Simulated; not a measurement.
## NbTe2: equation of state with r2SCAN

Crystal: NbTe2.

```
Te Nb
1.0
     3.72046    0.00000    0.00000
    -1.86023    3.22202    0.00000
     0.00000    0.00000    7.14827
Te Nb
2 1
Cartesian
  0.0000 2.1480 1.8183
  1.8602 1.0740 5.3300
  0.0000 0.0000 0.0000
```

Measurements of this composition are mostly on another form, of space group No. 12.

* Program: an electronic-structure code
* Task: equation of state
* Functional: r2SCAN
* Potentials or basis: built-in PAW
* Cutoff: 500 eV
* Density cutoff: 2000 eV
* k mesh: 8 × 8 × 4
* Occupations: fermi-dirac, width 0.05 eV
* Spin: no spin polarisation

```
Equilibrium volume                        : 28.34 Å³/atom
Bulk modulus at fixed shape and positions : 79 GPa
Pressure derivative of the bulk modulus   : 4.3
```

Energy against volume, from the lowest point:
| volume (Å³/atom) | energy (meV/atom) |
| --- | --- |
| 26.849 | 20.75 |
| 27.421 | 7.29 |
| 27.992 | 0.61 |
| 28.563 | 0.00 |
| 29.134 | 4.85 |
| 29.706 | 14.62 |
| 30.277 | 28.79 |

All runs of the series together: 34 s on 2 threads of AMD EPYC 7R13 Processor (Zen 3), with other jobs on the host.

Caveat: the cell was scaled at fixed shape and fractional positions, which overstates the stiffness of a crystal with free parameters, most of all of layers and chains; the PAW data sets were made with another functional, which shifts forces and pressure a little. Spin-orbit coupling is left out, which matters for the levels of Te.
